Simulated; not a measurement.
How far is PAW off for HfGe$_{2}$?

```
Hf Ge
1.0
     1.90770   -7.50200    0.00000
     1.90770    7.50200    0.00000
     0.00000    0.00000    3.77980
Hf Ge
2 4
Direct
  0.89400 0.10600 0.75000
  0.10600 0.89400 0.25000
  0.25000 0.75000 0.75000
  0.75000 0.25000 0.25000
  0.55900 0.44100 0.75000
  0.44100 0.55900 0.25000
```

Atoms are numbered in the order listed.

The cell is COD entry 2310673, as deposited and not checked against the literature; nothing was relaxed.

No spin–orbit coupling, which matters for the heavy atoms here.

Methods: DFT, PBE, PAW with the program's default frozen-core files, scalar-relativistic; DFT, PBE, all-electron PAW with datasets made for the crystal, scalar-relativistic; DFT, PBE, all-electron LAPW, scalar-relativistic.

For PAW: a Γ-centred 8×8×7 k mesh, Fermi–Dirac smearing of 0.08 eV, cutoff 420 eV, no spin polarisation. The crystal-made all-electron datasets (AE datasets) take a cutoff of 380 eV at this cell. LAPW targets a basis error of 0.5 meV/atom. The runs share mesh, smearing and spin set-up. Plane-wave (PAW) pressures include the program's estimate of the Pulay term.

Stress and pressure are positive in compression.

Levels count from the Fermi level.

```csv
quantity,PAW,AE datasets,LAPW
pressure (GPa),0.96,1.00,1.00
stress xx (GPa),?,0.66,0.66
stress yy (GPa),?,1.10,1.10
stress zz (GPa),?,1.25,1.25
"force on Hf1, y (eV/Å)",-0.135,-0.135,-0.135
"force on Ge3, y (eV/Å)",-0.026,-0.026,-0.026
"force on Ge5, y (eV/Å)",-0.237,-0.237,-0.237
highest filled level at Γ (eV),-0.266,-0.266,-0.266
lowest empty level at Γ (eV),1.495,1.495,1.495
highest filled level at A0 (eV),-2.364,-2.365,-2.365
lowest empty level at A0 (eV),1.595,1.595,1.595
highest filled level at Y (eV),-0.039,-0.039,-0.039
lowest empty level at Y (eV),1.383,1.383,1.383
```

Fill in "PAW" for the row "stress xx (GPa)".

0.61.

What belongs in the row "stress zz (GPa)", column "PAW"?

1.21.

Give the missing entry: row "stress yy (GPa)", column "PAW".

1.06.

Run times: 3 timed runs behind this (inputs of 6 atoms) took 28 to 77 s of wall time each, on 2 threads (processor not recorded). The program was a development build.
